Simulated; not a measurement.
# Point defect: Na on a Li site in Li₂O

These are results of DFT PBE, scalar-relativistic, plane waves, PAW, not measurements. Run with 420 eV cutoff, 2×2×2 k-mesh, shifted by half a step, Gaussian smearing of 0.01 eV, collinear spin in charge +1, -1 alone.

Host crystal, relaxed:

```
Li O
1.0
     0.00000    2.31310    2.31310
     2.31310    0.00000    2.31310
     2.31310    2.31310    0.00000
Li O
2 1
Cartesian
  3.4697 3.4697 3.4697
  1.1566 1.1566 1.1566
  0.0000 0.0000 0.0000
```

Supercell of 48 atoms, rows in host cell vectors: -1 -1 3; -1 -1 -1; 3 -1 -1. Atoms relax at the host's cell, keeping the symmetry that the supercell leaves at the site. The cell is small, so energies carry finite-size errors of tenths of an eV. The host's Kohn–Sham gap is 4.98 eV.

Starting moments were lost in some runs.

Defect: Na on a Li site, charge -1.

Command:

```bash
dft run input.yaml --threads 4 --pin off --max-ram 6144MiB --backend cpu --events-out ev --progress --plain --runs-dir out
```

The input:

```yaml
crystal:
  lattice:
    - [4.626203515, 4.626203515, -4.626203515]
    - [-4.626203515, -4.626203515, -4.626203515]
    - [-4.626203515, 4.626203515, 4.626203515]
  atoms:
    - { symbol: Na, position: [0.25, 0.0, 0.0], spin: 0.091 }
    - { symbol: Li, position: [0.4963952588, 0.7433807216, 0.0] }
    - { symbol: Li, position: [0.75, 0.5, 0.0] }
    - { symbol: Li, position: [0.75, 0.0, 0.5] }
    - { symbol: Li, position: [-0.0066192784, 0.0, 0.2463952588] }
    - { symbol: Li, position: [0.25, 0.7433807216, 0.2463952588] }
    - { symbol: Li, position: [0.5066192784, 0.5030145372, 0.2566192784] }
    - { symbol: Li, position: [0.7530145372, 0.2566192784, 0.2566192784] }
    - { symbol: Li, position: [-0.0066192784, 0.2463952588, 0.0] }
    - { symbol: Li, position: [0.4963952588, 0.0, 0.7433807216] }
    - { symbol: Li, position: [0.7469854628, 0.7536047412, 0.7536047412] }
    - { symbol: Li, position: [0.0036047412, 0.7536047412, 0.4969854628] }
    - { symbol: Li, position: [0.25, 0.5, 0.5] }
    - { symbol: Li, position: [0.5066192784, 0.2566192784, 0.5030145372] }
    - { symbol: Li, position: [0.0036047412, 0.4969854628, 0.7536047412] }
    - { symbol: Li, position: [0.25, 0.2463952588, 0.7433807216] }
    - { symbol: Li, position: [0.25, 0.4904610281, 0.0] }
    - { symbol: Li, position: [0.5077708199, 0.2577708199, 0.0], spin: 0.091 }
    - { symbol: Li, position: [0.7404610281, 0.0, 0.0] }
    - { symbol: Li, position: [0.7595389719, 0.5095389719, 0.5095389719] }
    - { symbol: Li, position: [0.0, 0.5, 0.25] }
    - { symbol: Li, position: [0.25, 0.2577708199, 0.2577708199], spin: 0.091 }
    - { symbol: Li, position: [0.5077708199, 0.0, 0.2577708199], spin: 0.091 }
    - { symbol: Li, position: [0.75, 0.75, 0.25] }
    - { symbol: Li, position: [-0.0077708199, 0.7422291801, 0.0], spin: 0.091 }
    - { symbol: Li, position: [0.5, 0.5, 0.75] }
    - { symbol: Li, position: [0.75, 0.25, 0.75] }
    - { symbol: Li, position: [0.0, 0.25, 0.5] }
    - { symbol: Li, position: [0.25, 0.0, 0.4904610281] }
    - { symbol: Li, position: [0.5, 0.75, 0.5] }
    - { symbol: Li, position: [-0.0077708199, 0.0, 0.7422291801], spin: 0.091 }
    - { symbol: Li, position: [0.25, 0.7422291801, 0.7422291801], spin: 0.091 }
    - { symbol: O, position: [0.25, 0.0, 0.7314289209], spin: 0.091 }
    - { symbol: O, position: [0.4964588187, 0.7485546449, 0.7485546449] }
    - { symbol: O, position: [0.7520958262, 0.5020958262, 0.7535411813] }
    - { symbol: O, position: [0.7479041738, 0.0, 0.2514453551] }
    - { symbol: O, position: [-0.0185710791, 1.0, 0.0], spin: 0.091 }
    - { symbol: O, position: [0.25, 0.7314289209, 0.0], spin: 0.091 }
    - { symbol: O, position: [0.5014453551, 0.4979041738, 0.0] }
    - { symbol: O, position: [0.7479041738, 0.2514453551, 0.0] }
    - { symbol: O, position: [-0.0014453551, 0.2464588187, 0.7485546449] }
    - { symbol: O, position: [0.5014453551, 0.0, 0.4979041738] }
    - { symbol: O, position: [0.7520958262, 0.7535411813, 0.5020958262] }
    - { symbol: O, position: [-0.0014453551, 0.7485546449, 0.2464588187] }
    - { symbol: O, position: [0.25, 0.4979041738, 0.2514453551] }
    - { symbol: O, position: [0.5185710791, 0.2685710791, 0.2685710791], spin: 0.091 }
    - { symbol: O, position: [0.0035411813, 0.5020958262, 0.5020958262] }
    - { symbol: O, position: [0.25, 0.2514453551, 0.4979041738] }
  host:
    lattice:
      - [0.0, 2.3131017575, 2.3131017575]
      - [2.3131017575, 0.0, 2.3131017575]
      - [2.3131017575, 2.3131017575, 0.0]
    atoms:
      - { symbol: Li, position: [0.75, 0.75, 0.75] }
      - { symbol: Li, position: [0.25, 0.25, 0.25] }
      - { symbol: O, position: [0.0, 0.0, 0.0] }
total_charge: -1
basis:
  ecutwfc: 420
  xc_grid: 2
kpoints:
  mp_grid: { grid: [2, 2, 2], shift: [0.5, 0.5, 0.5] }
hamiltonian:
  xc: pbe
scf:
  occupations: { method: gaussian, width: 0.01 }
output:
  forces: true
  stress: false
  eigenvalues: true
  populations: true
  charged_corrections:
    defect_position: [0.25, 0.0, 0.0]
    epsilon: [[7.8368, 0.0, 0.0], [0.0, 7.8368, 0.0], [0.0, 0.0, 7.8368]]
magnetization:
  spin_polarized: true
relax:
  adjacent_minimum: "off"
  f_tol: 0.025
  max_steps: 45
```

From the output:

```
Warning: RAYON_NUM_THREADS=4 ignored (pool sized by the plan → 4); use --threads N
Crystal: 48 atoms, lattice volume = 396.036 Å³
Basis set: ecut = 420 eV, 7803 PW (Γ), exchange–correlation on 108×108×108 points (8 copies of the dense FFT grid, shifted against one another)
Bands: 149, of which v1, the nominal top of the filled ones, is band 100 counted from 1 (99 counted from 0)
Symmetry: 24 space group operations
Space group: I-43m (ITA 217), of the structure as read, at distance tolerance 7.3e-5 Å
k-points: 2 of 8 (time reversal used)
relax step   1: F+E_penalty+E_count = -16949.32592960 eV  Δ(F+E_penalty+E_count) = +0.000e0 eV  max|allowed force component| = 6.983e-2 eV/Å  Δτ_max = 0.0000 Å
relax step   2: F+E_penalty+E_count = -16949.33051462 eV  Δ(F+E_penalty+E_count) = -4.585e-3 eV  max|allowed force component| = 4.195e-2 eV/Å  Δτ_max = 0.0044 Å
relax step   3: F+E_penalty+E_count = -16949.33267048 eV  Δ(F+E_penalty+E_count) = -2.156e-3 eV  max|allowed force component| = 3.935e-3 eV/Å  Δτ_max = 0.0061 Å
SCF converged after 7 iterations
Free energy (F): -16949.332670 eV
E sigma→0 (E₀):  -16949.331706 eV
Fermi energy:    8.468082 eV
```

The relaxation gained 0.01 eV in 3 steps. The run took 43 s on 4 threads of Arm Neoverse V1, with other jobs on the host, peak memory 1.4 GiB.